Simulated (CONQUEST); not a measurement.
Set up this calculation in CONQUEST 1.3, as the native input.

```yaml
Task: single point
Functional: PBE
Potentials_or_basis: PseudoDojo NC PBE, DZP, grid cutoff 120 Ha
k_mesh: 7 × 7 × 5
Occupations: fermi-dirac, width 0.05 eV
Spin: no spin polarisation
Solver: diagonalisation
SCF_tolerance: 1e-06
```

InP:

```
In P
1.0
     4.14435    0.00000    0.00000
     0.00000    4.14435    0.00000
     0.00000    0.00000    5.86100
In P
2 2
Direct
  0.48776 0.50798 0.49967
  0.98776 0.00798 0.99967
  0.01585 0.50480 0.25067
  0.51585 0.00480 0.75067
```

The cell isn't the ideal one: atoms moved at random, drawn with an rms of 0.05 Å.

The input as run:

Conquest_input

```
IO.Title InP
IO.Coordinates coords.dat
IO.FractionalAtomicCoords T
IO.Iprint 2
IO.Iprint_init 1
General.NumberOfSpecies 2
General.PseudopotentialType hamann
AtomMove.TypeOfRun static
AtomMove.FullStress T
Grid.GridCutoff 120
DM.SolutionMethod diagon
Diag.MPMesh T
Diag.GammaCentred T
Diag.MPMeshX 7
Diag.MPMeshY 7
Diag.MPMeshZ 5
Diag.kT 0.00183747
minE.SCTolerance 1e-6
SC.MaxIters 100
IO.AtomChargeOutput T
%block ChemicalSpeciesLabel
1 114.820 In
2 30.970 P
%endblock
```

coords.dat

```
    7.8316918409     0.0000000000     0.0000000000
    0.0000000000     7.8316918409     0.0000000000
    0.0000000000     0.0000000000    11.0756848164
4
  0.4877620000   0.5079800000   0.4996690000 1 T T T
  0.9877620000   0.0079800000   0.9996690000 1 T T T
  0.0158505000   0.5048025000   0.2506695000 2 T T T
  0.5158505000   0.0048025000   0.7506695000 2 T T T
```

Potentials or basis: PseudoDojo NC PBE, DZP, grid cutoff 120 Ha.

Run with:

```console
$ Conquest
```

Results of the run:

```yaml
Pressure: 4.2 GPa
Largest_force: 1.098 eV/Å
Band_gap_on_the_k_mesh: 0.55 eV
Mulliken_charges: In +1.02; P -1.02 e
```

Caveat: Mulliken charges move with the basis; spin-orbit coupling is left out, which moves the levels of the heavy elements; an odd mesh through Γ misses points on the zone boundary, where band edges often lie; the basis of atomic orbitals isn't converged, which shifts pressures, moduli and gaps.

Run time: 87 s on 1 thread of Intel(R) Xeon(R) Platinum 8259CL CPU @ 2.50GHz (Skylake/Cascade Lake), on a shared host, peak memory 0.75 GiB.
